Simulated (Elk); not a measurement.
## CoH (Fm-3m): Fourier components of the computed spin density

```xyz
2
Lattice="0.0000 1.8430 1.8430 1.8430 0.0000 1.8430 1.8430 1.8430 0.0000" Properties=species:S:1:pos:R:3 pbc="T T T"
Co    0.0000    0.0000    0.0000
H     1.8430    1.8430    1.8430
```

The geometry is a structure from the Materials Project, held fixed and not relaxed.

Settings: LDA, 13×13×13 k mesh, Fermi–Dirac smearing of 0.05 eV. Elk is version 11.2.3 with local patches, all-electron APW+lo. Site moments are integrated in spheres about the atoms. Seed fields start moments on Co1↑.

Site moments (μB): Co1 1.15, H2 -0.01. Cell moment 1.11 μB.

F_M is the Fourier component of the spin density over the cell (no orbital part, no thermal factor), F_c that of the electron density; indices refer to the reciprocal vectors of the cell shown.

| h k l | equivalent reflections | sin θ/λ (1/Å) | size of F_M (μB/cell) | size of F_c (e/cell) |
| --- | --- | --- | --- | --- |
| 0 0 0 | 1 | 0.000 | 1.110 | 28.00 |
| 0 0 1 | 8 | 0.235 | 0.812 | 19.39 |
| 0 -1 -1 | 6 | 0.271 | ? | ? |
| 0 1 -1 | 12 | 0.384 | 0.435 | 15.24 |
| 2 0 1 | 24 | 0.450 | 0.308 | 13.26 |
| 0 0 2 | 8 | 0.470 | ? | 12.96 |
| -2 -2 0 | 6 | 0.543 | 0.158 | 11.41 |
| 0 -1 2 | 24 | 0.591 | 0.150 | 10.42 |
| -1 1 2 | 24 | 0.607 | 0.120 | 10.26 |
| -1 -1 2 | 24 | 0.665 | 0.091 | 9.42 |
| 3 2 0 | 24 | 0.705 | 0.042 | 8.88 |
| 3 0 0 | 8 | 0.705 | 0.082 | 8.87 |
| -2 2 0 | 12 | 0.767 | 0.043 | 8.28 |
| 3 4 2 | 48 | 0.803 | 0.026 | 7.94 |
| 1 -3 0 | 24 | 0.814 | 0.035 | 7.88 |
| -3 0 -3 | 6 | 0.814 | 0.012 | 7.89 |
| 1 -3 -2 | 24 | 0.858 | 0.008 | 7.56 |
| 1 0 4 | 24 | 0.890 | 0.017 | 7.32 |

Q: What belongs in the row "0 0 2", column "size of F_M (μB/cell)"?

A: 0.290.

Q: Give the missing entry: row "0 -1 -1", column "size of F_M (μB/cell)".

A: 0.705.

Q: Fill in "size of F_c (e/cell)" for the row "0 -1 -1".

A: 18.87.

Q: One atom carries nearly all of the moment. What form factor |F_M|/|F_M(000)| does (0 -1 -1) give?

A: 0.64 at sin θ/λ = 0.271 1/Å.

Elk makes no search for lower states. None of this fixes the real material's magnetic order: only patterns that fit the cell were computed, at zero temperature, with a functional that can overstate moments.

The Elk run behind this (2 atoms in its input) needed 38 s on 2 threads of Arm Neoverse V1. Launch command: `OMP_NUM_THREADS=2 elk`. The host was shared with other jobs.
